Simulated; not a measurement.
Cs:

```
CELL_PARAMETERS angstrom
0.00000 3.94834 3.94834
3.94834 0.00000 3.94834
3.94834 3.94834 0.00000
ATOMIC_POSITIONS crystal
Cs 0.00000 0.00000 0.00000
```

This isn't the form of Cs at room conditions, which is bcc.

| Quantity | Value |
| --- | --- |
| Program | unnamed code |
| Task | single point |
| Functional | PBEsol |
| Potentials or basis | built-in PAW |
| Cutoff | 420 eV (not typed: the program's choice for these potentials) |
| k mesh | 6 × 6 × 6 |
| Occupations | fermi-dirac, width 0.05 eV |
| Spin | no spin polarisation |

On this cell: pressure -0.2 GPa; band gap on the k mesh none (metal or under the smearing width).

The same run follows on a disturbed copy (cell strained at random at fixed volume):

```xyz
1
Lattice="-0.0830 3.9092 3.9483 3.8928 -0.0613 3.9266 3.9027 3.8973 -0.0712" Properties=species:S:1:pos:R:3 pbc="T T T"
Cs    0.0231   -0.0018    0.0548
```

Problem. What changes?

Solution. The energy (extrapolated to zero smearing) moves by +0.4 meV/atom; pressure -0.2 GPa; band gap on the k mesh none (metal or under the smearing width).

Caveats: the PAW data sets come from PBE, with cores solved anew for the run's functional, which leaves a small shift of forces and pressure.

Run times: of two timed runs behind this (PBEsol single point), the shorter took 0.95 s of wall time and the longer 5.9 s, on one thread of Intel Xeon at 2.3 GHz. Launch command: `dft run input.yaml --threads 1 --pin off --max-ram 3584MiB --backend cpu --events-out ev --progress --plain --runs-dir out`. The hosts were shared, and the program was a development build.
